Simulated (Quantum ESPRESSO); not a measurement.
Pt, 1 atom in the cell. It takes space group Fm-3m (No. 225, cubic). The conventional cell has a = 4.024 Å, b = 4.024 Å, c = 4.024 Å, α = 90.00°, β = 90.00°, γ = 90.00°. Around Pt (site symmetry m-3m) lie 12 Pt at 2.85 Å.  The cell isn't the ideal one: volume scaled by 1.08.

| Property | Result |
| --- | --- |
| Program | Quantum ESPRESSO 7.5 |
| Task | band structure |
| Functional | SCAN |
| Dispersion | D3(BJ) |
| Potentials or basis | SG15 PBE 1.2 |
| Cutoff | 952 eV |
| Density cutoff | 3810 eV |
| k mesh | 12 × 12 × 12 |
| Occupations | cold, width 0.1 eV |
| Spin | no spin polarisation |
| Mixing beta | 0.5 |
| Most SCF iterations | 120 |
| SCF threshold | 1e-08 Ry |

Potentials or basis: SG15 PBE 1.2.

Launch:

```bash
$ OMP_NUM_THREADS=1 pw.x -in pw.in > pw.out
$ OMP_NUM_THREADS=1 pw.x -in bands.in > bands.out
```

Hardware: 1 thread of INTEL(R) XEON(R) PLATINUM 8581C CPU @ 2.30GHz (Emerald Rapids) (shared host).

Task: How long does it take, and how much memory?

Result: Wall time 51 s on 1 thread of INTEL(R) XEON(R) PLATINUM 8581C CPU @ 2.30GHz (Emerald Rapids) (shared host), peak memory 0.1 GiB. Counts: scf iterations 8, k pools 1, bands 15, k points 72, g dense 8657.
